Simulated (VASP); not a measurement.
# TaS2 (P6_3/mmc) in VASP: further runs

One crystal, TaS2, is run at these levels: PBE+D3(BJ), PBE+D4, PBE+rVV10; tasks: relaxation of cell and atoms.

All numbers are computed with VASP 6.6.1; they aren't measurements. Logs are shortened: lines on timing, memory, paths and dates and some standing lists are left out, and cuts for length are marked.

## (1) The structure

It takes space group P6_3/mmc (No. 194, hexagonal). The conventional cell has a = 3.339 Å, b = 3.339 Å, c = 12.551 Å, α = 90.00°, β = 90.00°, γ = 120.00°. Around Ta (site symmetry -6m2) lie 6 S at 2.47 Å. S (site symmetry 3m) is surrounded by 3 Ta at 2.47 Å.

The cell is a database's computed one.

## (2) Relaxation of cell and atoms, PBE+D3(BJ)

File INCAR:

```
PREC     = Accurate       # precision mode
ENCUT    = 600            # plane-wave cutoff, eV
EDIFF    = 1E-6           # SCF threshold, eV
ISMEAR   = -1             # smearing method
SIGMA    = 0.05           # smearing width, eV
LREAL    = False          # projectors in reciprocal space
LASPH    = True           # aspherical terms in the spheres
NELM     = 60             # most SCF steps
ALGO     = Normal         # electronic algorithm
ISIF     = 3              # what is computed and relaxed
LWAVE    = False          # write WAVECAR
LCHARG   = False          # write CHGCAR
GGA      = PE             # functional
IVDW     = 12             # dispersion correction
IBRION   = 2              # ionic algorithm
NSW      = 40             # ionic steps
EDIFFG   = -0.01          # ionic threshold
```

File KPOINTS:

```
regular mesh
0
Gamma
  9 9 3
```

File POSCAR:

```
TaS2
1.0
    3.3385202152      0.0000000000      0.0000000000
   -1.6692601076      2.8912433174      0.0000000000
    0.0000000000      0.0000000000     12.5510734900
Ta S
2 4
Direct
    0.0000000000      0.0000000000      0.7500000000
    0.0000000000      0.0000000000      0.2500000000
    0.3333333333      0.6666666667      0.3734672200
    0.6666666667      0.3333333333      0.8734672200
    0.6666666667      0.3333333333      0.6265327800
    0.3333333333      0.6666666667      0.1265327800
```

Potentials or basis: VASP PAW PBE potentials, release 64 (Ta_pv, S).

On the command line:

```console
$ cat potpaw_PBE.64/Ta_pv/POTCAR potpaw_PBE.64/S/POTCAR > POTCAR
$ mpirun -np 1 vasp_std > vasp.out
```

OUTCAR:

```text
PREC = Accurate
   ENCUT = 600
   EDIFF = 1E-6
   ISMEAR = -1
   LREAL = False
   LASPH = True
   NELM = 60
   ISIF = 3
   GGA = PE
   IVDW = 12
   IBRION = 2
   NSW = 40
   EDIFFG = -0.01
 IVDW          = 12

 ion  position               nearest neighbor table
   1  0.000  0.000  0.750-   4 2.47   5 2.47   4 2.47   5 2.47   4 2.47   5 2.47
   2  0.000  0.000  0.250-   3 2.47   6 2.47   3 2.47   6 2.47   3 2.47   6 2.47
   3  0.333  0.667  0.373-   2 2.47   2 2.47   2 2.47
   4  0.667  0.333  0.873-   1 2.47   1 2.47   1 2.47
   5  0.667  0.333  0.627-   1 2.47   1 2.47   1 2.47
   6  0.333  0.667  0.127-   2 2.47   2 2.47   2 2.47

  LATTYP: Found a hexagonal cell.
 ALAT       =     3.3385202152
 C/A-ratio  =     3.7594720658

  Lattice vectors:

 A1 = (   3.3385202152,   0.0000000000,   0.0000000000)
 A2 = (  -1.6692601076,   2.8912433174,   0.0000000000)
 A3 = (   0.0000000000,   0.0000000000,  12.5510734900)

Analysis of symmetry for initial positions (statically):
=====================================================================
 Subroutine PRICEL returns:
 Original cell was already a primitive cell.

 Routine SETGRP: Setting up the symmetry group for a
 hexagonal supercell.

 Subroutine GETGRP returns: Found 24 space group operations
 (whereof 12 operations were pure point group operations)
 out of a pool of 24 trial point group operations.

The static configuration has the point symmetry D_3d.
 The point group associated with its full space group is D_6h.

Analysis of symmetry for dynamics (positions and initial velocities):
=====================================================================
 Subroutine PRICEL returns:
 Original cell was already a primitive cell.

 Routine SETGRP: Setting up the symmetry group for a
 hexagonal supercell.

 Subroutine GETGRP returns: Found 24 space group operations
 (whereof 12 operations were pure point group operations)
 out of a pool of 24 trial point group operations.

The dynamic configuration has the point symmetry D_3d.
 The point group associated with its full space group is D_6h.

 Subroutine INISYM returns: Found 24 space group operations
 (whereof 12 operations are pure point group operations),
 and found     1 'primitive' translations

----------------------------------------------------------------------------------------

                                     Primitive cell

  volume of cell :     121.1489

  direct lattice vectors                    reciprocal lattice vectors
     3.338520215  0.000000000  0.000000000     0.299533906  0.172935981  0.000000000
    -1.669260108  2.891243317  0.000000000     0.000000000  0.345871962  0.000000000
     0.000000000  0.000000000 12.551073490     0.000000000  0.000000000  0.079674460

[... 86 lines left out ...]
   LSORBIT =      F    spin-orbit coupling
   LASPH  =      T    aspherical Exc in radial PAW
   ENCUT  =  600.0 eV  44.10 Ry    6.64 a.u.   6.67  6.67 25.07*2*pi/ulx,y,z
   NELM   =     60;   NELMIN=  2; NELMDL= -5     # of ELM steps
   EDIFF  = 0.1E-05   stopping-criterion for ELM
   LREAL  =      F    real-space projection
   EDIFFG = -.1E-01   stopping-criterion for IOM
   NSW    =     40    number of steps for IOM
   IBRION =      2    ionic relax: 0-MD 1-quasi-New 2-CG
   NFREE  =      1    steps in history (QN), initial steepest desc. (CG)
   ISIF   =      3    stress and relaxation
   ISYM   =      2    0-nonsym 1-usesym 2-fastsym
   POTIM  = 0.5000    time-step for ionic-motion
   TEBEG  =    0.0;   TEEND  =   0.0 temperature during run
   PSTRESS=    0.0 pullay stress
   NELECT =      46.0000    total number of electrons
   NUPDOWN=      -1.0000    fix difference up-down
   EMIN   =  10.00;   EMAX   =-10.00  energy-range for DOS
   EFERMI =   0.00;   METHOD = LEGACY
   ISMEAR =    -1;   SIGMA  =   0.05  broadening in eV -4-tet -1-fermi 0-gaus
   EFERMI_NEDOS =   21; number of points for ismear=-14 and -15
   IALGO  =     38    algorithm
   IMIX   =      4    mixing-type and parameters
     AMIX     =   0.40;   BMIX     =  1.00
     AMIX_MAG =   1.60;   BMIX_MAG =  1.00
  volume/ion in A,a.u.               =      20.19       136.26
  Fermi-wavevector in a.u.,A,eV,Ry     =   1.185462  2.240198 19.120538  1.405320
  Thomas-Fermi vector in A             =   2.321655
   LORBIT       =      0    0 simple, 1 ext, 2 COOP (PROOUT), +10 PAW based schemes
   GGA     = PE    functional components
   LHFCALC =     F    Hartree Fock is set to
   AEXX    =    0.0000 exact exchange contribution
   IVDW    =    12    specifies the selected vdW correction
   LEPSILON=     F    determine dielectric tensor
   LRPA    =     F    only Hartree local field effects (RPA)
 conjugate gradient relaxation of ions
 non-spin polarized calculation
  energy-cutoff  :      600.00
  volume of cell :      121.15
 maximum number of plane-waves:      4095
 NGX is ok and might be reduce to    28
   NGX = 13   NGY = 13   NGZ = 51

--------------------------------------- Ionic step        1  -------------------------------------------

 number of electron      45.9999993 magnetization

 Free energy of the ion-electron system (eV)
  ---------------------------------------------------
  ext. energy  EPLUGINS =         0.00000000
  ---------------------------------------------------
  free energy    TOTEN  =       -46.44317468 eV

  energy without entropy =      -46.40615433  energy(sigma->0) =      -46.42466450

------------------------ aborting loop because EDIFF is reached ----------------------------------------

 Edisp (eV)   -2.31234

 E8    (eV) :    -0.9855
[... 117 lines left out ...]
  FREE ENERGIE OF THE ION-ELECTRON SYSTEM (eV)
  ---------------------------------------------------
  free  energy   TOTEN  =       -48.7778333365 eV

  energy  without entropy=      -48.7418668776  energy(sigma->0) =      -48.75985011

[... ionic steps 4 to 11 ...]

--------------------------------------- Ionic step       12  -------------------------------------------

 number of electron      46.0000001 magnetization

------------------------ aborting loop because EDIFF is reached ----------------------------------------
[... 83 lines left out ...]
--------------------------------------- Ionic step       14  -------------------------------------------

 number of electron      46.0000001 magnetization

 Free energy of the ion-electron system (eV)
  ---------------------------------------------------
  ext. energy  EPLUGINS =         0.00000000
  ---------------------------------------------------
  free energy    TOTEN  =       -46.29584209 eV

  energy without entropy =      -46.26061511  energy(sigma->0) =      -46.27822860

 E-fermi :   5.2376     XC(G=0): -10.7706

 val. band max:        5.2232301816   @ k =   0.4444   0.1111   0.3333
 cond. band min:       5.2390932996   @ k =   0.0000   0.0000   0.0000
 fundamental gap:      0.0158631180
 Fermi energy:         5.2376225253

 k-point     1 :       0.0000    0.0000    0.0000
  band No.  band energies     occupation
      1     -29.2310      2.00000
      2     -29.2308      2.00000
      3     -29.1022      2.00000
      4     -29.1022      2.00000
      5     -29.1022      2.00000
      6     -29.1022      2.00000
[... 746 lines left out ...]
  FREE ENERGIE OF THE ION-ELECTRON SYSTEM (eV)
  ---------------------------------------------------
  free  energy   TOTEN  =       -48.8537056290 eV

  energy  without entropy=      -48.8184786427  energy(sigma->0) =      -48.83609214

 reached required accuracy - stopping structural energy minimisation
```

It took 10 min on 1 thread of Intel Xeon Platinum 8559C (Emerald Rapids), shared host; peak memory 0.33 GiB.

What came out:

- Free energy: -48.8537 eV
- Relaxed volume: 18.43 Å³/atom
- Relaxed cell: a = 3.300 Å, b = 3.300 Å, c = 11.727 Å, α = 90.00°, β = 90.00°, γ = 120.00°
- Space group after relaxing (to 0.05 Å): P6_3/mmc (No. 194)
- Energy gained by relaxing: 16.4 meV/atom
- Ionic steps: 14
- Pressure after relaxing: 0.1 GPa
- Largest force after relaxing: 0.004 eV/Å
- Band gap on the k mesh: none (metal or under the smearing width)
- Dispersion energy per atom: -0.426 eV

Forces on the atoms (eV/Å):
```
Ta   0.000  0.000  0.000
Ta   0.000  0.000  0.000
S    0.000  0.000 -0.004
S    0.000  0.000 -0.004
S    0.000  0.000  0.004
S    0.000  0.000  0.004
```

Stress tensor (GPa, compression positive):
```
0.09 0.00 0.00
0.00 0.09 0.00
0.00 0.00 0.01
```

The path:
```
step  energy change (eV)  largest force (eV/Å)  pressure (GPa)  volume (Å³)
   1              0.0000                0.2091           -1.79       121.15
   2             -0.0182                0.4037            1.61       117.24
   3             -0.0223                0.3437            0.56       118.39
   4             -0.0326                0.0100           -0.62       117.94
   5             -0.0330                0.0429           -0.43       118.01
   6             -0.0487                0.0458           -0.39       116.89
   7             -0.0855                0.0608           -0.06       113.55
   8             -0.0722                0.0638            1.44       106.85
   9             -0.0961                0.1283            0.64       111.06
  10             -0.0964                0.1260            0.75       110.41
  11             -0.0682                0.4736           -2.88       110.95
  12             -0.0980                0.0128            0.04       110.51
  13             -0.0980                0.0089            0.04       110.51
  14             -0.0982                0.0045            0.06       110.58
```

Final structure:
```
Ta S
1.0
     3.29964    0.00000    0.00000
    -1.64982    2.85757    0.00000
     0.00000    0.00000   11.72745
Ta S
2 4
Direct
  0.00000 0.00000 0.75000
  0.00000 0.00000 0.25000
  0.33333 0.66667 0.38357
  0.66667 0.33333 0.88357
  0.66667 0.33333 0.61643
  0.33333 0.66667 0.11643
```

Spin-orbit coupling is left out, which matters for the levels of Ta.

## (3) Relaxation of cell and atoms, PBE+D4

File INCAR:

```
ALGO     = Fast           # electronic algorithm
EDIFF    = 1E-6           # SCF threshold, eV
EDIFFG   = -0.01          # ionic threshold
ENCUT    = 600            # plane-wave cutoff, eV
GGA      = PE             # functional
IBRION   = 2              # ionic algorithm
ISIF     = 3              # what is computed and relaxed
ISMEAR   = -1             # smearing method
IVDW     = 13             # dispersion correction
LASPH    = True           # aspherical terms in the spheres
LCHARG   = False          # write CHGCAR
LREAL    = False          # projectors in reciprocal space
LWAVE    = False          # write WAVECAR
NELM     = 80             # most SCF steps
NSW      = 60             # ionic steps
PREC     = Accurate       # precision mode
SIGMA    = 0.05           # smearing width, eV
```

File KPOINTS:

```
k-points
0
Gamma
  9 9 3
```

POSCAR is that of step 2.

Potentials or basis: VASP PAW PBE potentials, release 64 (Ta_pv, S).

On the command line:

```console
$ cat potpaw_PBE.64/Ta_pv/POTCAR potpaw_PBE.64/S/POTCAR > POTCAR
$ mpirun -np 1 vasp_std > vasp.out
```

Run time: 11 min. Hardware: 1 thread of Intel Xeon Platinum 8559C (Emerald Rapids), shared host; peak memory 0.34 GiB.

It converged, with:

```
Free energy                            : -48.3542 eV
Relaxed volume                         : 18.98 Å³/atom
Relaxed cell                           : a = 3.312 Å, b = 3.312 Å, c = 11.984 Å, α = 90.00°, β = 90.00°, γ = 120.00°
Space group after relaxing (to 0.05 Å) : P6_3/mmc (No. 194)
Energy gained by relaxing              : 7.7 meV/atom
Ionic steps                            : 12
Pressure after relaxing                : 0.0 GPa
Band gap on the k mesh                 : none (metal or under the smearing width)
Dispersion energy per atom             : -0.331 eV
```

Stress tensor (GPa, compression positive):
```
-0.04  0.00  0.00
 0.00 -0.04  0.00
 0.00  0.00  0.04
```

The path:
```csv
step,energy change (eV),largest force (eV/Å),pressure (GPa),volume (Å³)
1,0.0000,0.1982,-1.00,121.15
2,-0.0131,0.1745,0.56,118.95
3,-0.0135,0.1779,0.32,119.26
4,-0.0168,0.0293,-0.68,119.35
5,-0.0169,0.0033,-0.52,119.34
6,-0.0209,0.0033,-0.49,118.88
7,-0.0315,0.0082,-0.36,117.52
8,-0.0447,0.0220,0.03,114.79
9,-0.0196,0.0395,1.26,109.34
10,-0.0454,0.0738,0.42,113.82
11,-0.0403,0.2070,-1.29,113.95
12,-0.0461,0.0012,-0.01,113.86
```

Final structure:
```yaml
crystal:
  lattice:
    - [3.31217, 0.00000, 0.00000]
    - [-1.65608, 2.86842, 0.00000]
    - [0.00000, 0.00000, 11.98393]
  atoms:
    - { symbol: Ta, position: [0.00000, 0.00000, 0.75000] }
    - { symbol: Ta, position: [0.00000, 0.00000, 0.25000] }
    - { symbol: S, position: [0.33333, 0.66667, 0.38057] }
    - { symbol: S, position: [0.66667, 0.33333, 0.88057] }
    - { symbol: S, position: [0.66667, 0.33333, 0.61943] }
    - { symbol: S, position: [0.33333, 0.66667, 0.11943] }
```

Levels at points of the mesh, in eV from the Fermi level:
| k point | band 19 | band 20 | band 21 | band 22 | band 23 | band 24 | band 25 | band 26 |
| --- | --- | --- | --- | --- | --- | --- | --- | --- |
| (0.00, 0.00, 0.00) | -1.32 | -1.28 | -1.28 | -0.16 | 0.59 | 1.68 | 3.16 | 3.16 |

Spin-orbit coupling is left out, which matters for the levels of Ta.

## (4) Relaxation of cell and atoms, PBE+rVV10

File INCAR:

```
SYSTEM = TaS2
ALGO = Normal ; BPARAM = 10.0
CPARAM = 0.0093 ; EDIFF = 1E-6
EDIFFG = -0.01 ; ENCUT = 600
GGA = PE ; IBRION = 2
ISIF = 3 ; ISMEAR = -1
IVDW_NL = 2 ; LASPH = .True.
LCHARG = .False. ; LREAL = .False.
LUSE_VDW = .True. ; LWAVE = .False.
NELM = 80 ; NSW = 40
PREC = Accurate ; SIGMA = 0.05
```

File KPOINTS:

```
k-points
0
Gamma
  9 9 3
  0 0 0
```

POSCAR is that of step 3.

On the command line:

```console
$ cat potpaw_PBE.64/Ta_pv/POTCAR potpaw_PBE.64/S/POTCAR > POTCAR
$ mpirun -np 1 vasp_std > vasp.out
```

Run time: 26 min. Hardware: 1 thread of Intel Xeon Platinum 8559C (Emerald Rapids), shared host; peak memory 0.57 GiB.

The run converged. Its results:

```
Free energy                            : -45.3068 eV
Relaxed volume                         : 19.60 Å³/atom
Relaxed cell                           : a = 3.325 Å, b = 3.325 Å, c = 12.278 Å, α = 90.00°, β = 90.00°, γ = 120.00°
Space group after relaxing (to 0.05 Å) : P6_3/mmc (No. 194)
Energy gained by relaxing              : 2.9 meV/atom
Ionic steps                            : 14
Pressure after relaxing                : 0.0 GPa
Band gap on the k mesh                 : none (metal or under the smearing width)
```

Step by step:
```csv
step,energy change (eV),largest force (eV/Å),pressure (GPa),volume (Å³)
1,0.0000,0.2776,0.31,121.15
2,-0.0018,0.1858,-1.49,121.83
3,-0.0073,0.0271,-0.67,121.51
4,-0.0090,0.0572,0.25,120.32
5,-0.0094,0.0488,-0.01,120.66
6,-0.0103,0.0492,0.00,120.45
7,-0.0128,0.0502,0.04,119.82
8,-0.0162,0.0533,0.14,118.57
9,-0.0150,0.0632,0.44,116.07
10,-0.0170,0.0635,0.26,117.60
11,-0.0171,0.0439,-0.34,117.71
12,-0.0174,0.0056,-0.06,117.66
13,-0.0174,0.0046,-0.06,117.66
14,-0.0175,0.0003,-0.05,117.58
```

Final structure:
```
Ta S
1.0
     3.32538    0.00000    0.00000
    -1.66269    2.87986    0.00000
     0.00000    0.00000   12.27797
Ta S
2 4
Direct
  0.00000 0.00000 0.75000
  0.00000 0.00000 0.25000
  0.33333 0.66667 0.37767
  0.66667 0.33333 0.87767
  0.66667 0.33333 0.62233
  0.33333 0.66667 0.12233
```

Levels at points of the mesh, in eV from the Fermi level:
```csv
k point,band 19,band 20,band 21,band 22,band 23,band 24,band 25,band 26
"(0.00, 0.00, 0.00)",-1.30,-1.27,-1.27,-0.33,0.61,1.62,3.17,3.17
```

The run has no spin-orbit coupling, so splittings on Ta are missing.

## (5) Overview

| level | gap on the mesh (eV) | pressure (GPa) | relaxed volume (Å³/atom) |
| --- | --- | --- | --- |
| PBE+D3(BJ) | none | 0.1 | 18.43 |
| PBE+D4 | none | 0.0 | 18.98 |
| PBE+rVV10 | none | 0.0 | 19.60 |

Alike in all rows: task relaxation of cell and atoms; potentials or basis VASP PAW PBE potentials, release 64 (Ta_pv, S); no spin polarisation; cell relaxed; k mesh 9 × 9 × 3; cutoff (eV) 600; smearing fermi-dirac 0.05 eV.

Total energies depend on the potentials used, so only differences within one code and one set of settings carry meaning.
